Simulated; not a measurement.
# CaMg3Si4O12: field gradients at two levels of theory

Cell: a Materials Project structure (computed, not necessarily an observed phase), taken as it stands.

```cif
data_CaMg3Si4O12
_symmetry_space_group_name_H-M 'C2'
_symmetry_Int_Tables_number 5
_cell_length_a 9.8788
_cell_length_b 8.9953
_cell_length_c 5.3168
_cell_angle_alpha 90.000
_cell_angle_beta 107.727
_cell_angle_gamma 90.000
loop_
_atom_site_label
_atom_site_type_symbol
_atom_site_symmetry_multiplicity
_atom_site_Wyckoff_symbol
_atom_site_fract_x
_atom_site_fract_y
_atom_site_fract_z
Ca Ca 2 b 0.5000 0.7997 0.5000
Mg2 Mg 2 b 0.5000 0.4066 0.5000
Mg3 Mg 2 a 0.5000 0.5954 0.0000
Mg4 Mg 2 a 0.5000 0.2456 0.0000
Si5 Si 4 c 0.2918 0.0914 0.5003
Si7 Si 4 c 0.7106 0.9061 0.0073
O9 O 4 c 0.1190 0.0904 0.3981
O11 O 4 c 0.8840 0.9079 0.1054
O13 O 4 c 0.3761 0.2437 0.6103
O15 O 4 c 0.6367 0.7474 0.9233
O17 O 4 c 0.3506 0.0143 0.2642
O19 O 4 c 0.6498 0.9753 0.2422
```

One atom of each set is listed; the run and its k-mesh use a cell of 20 atoms with edges of 6.68, 6.68, 5.32 Å.

First run. Method: Kohn–Sham DFT, PBE, plane waves and PAW, scalar-relativistic, 420 eV cutoff, Γ-centred 3×3×4 k-points, Fermi–Dirac smearing 0.02 eV.

```csv
site,V_zz (10²¹ V/m²),η
Ca,4.77,0.87
Mg2,-0.83,0.59
Mg3,-0.51,0.14
Mg4,-2.66,0.31
Si5,-4.33,0.36
Si7,-3.61,0.41
O9,5.57,0.26
O11,5.19,0.19
O13,5.74,0.45
O15,5.51,0.11
O17,8.85,0.05
O19,8.19,0.29
```

Second run. The same atoms and settings, except that the functional is r2SCAN and the cutoff is 500 eV.

(1) What does the second run give?

Answers

(1) 

```tsv
site	V_zz	η	change of V_zz
Ca	4.91	0.85	+0.14
Mg2	-0.85	0.55	-0.02
Mg3	-0.51	0.06	0.00
Mg4	-2.64	0.31	+0.02
Si5	-4.35	0.37	-0.02
Si7	-3.65	0.41	-0.04
O9	5.55	0.27	-0.02
O11	5.14	0.20	-0.05
O13	5.65	0.43	-0.09
O15	5.46	0.10	-0.05
O17	8.83	0.06	-0.02
O19	8.11	0.29	-0.08
```

The largest change of V_zz is on Ca, from 4.77 to 4.91. In per cent, |V_zz| changes by +3 on Ca, -1 to +3 on Mg, +1 on Si, -2 to 0 on O (all sites that start above 0.5).

For the second run: At this cell the r2SCAN pressure is -6 GPa, so with r2SCAN the cell would shrink if it were relaxed. The entry's cell may itself be off. The largest force is 0.5 eV/Å, so the atoms aren't at the calculated equilibrium and relaxing them would move these values.

Run times: of two timed runs behind this (inputs of 20 atoms), the shorter needed 17 s of wall time and the longer 32 s, on one thread of AMD EPYC 9R45 (Zen 5). Launch command: `dft run input.yaml --threads 1 --pin off --max-ram 2560MiB --backend cpu --events-out ev --progress --plain --runs-dir out`. The hosts were shared, so the times are rough. The program was a development build.
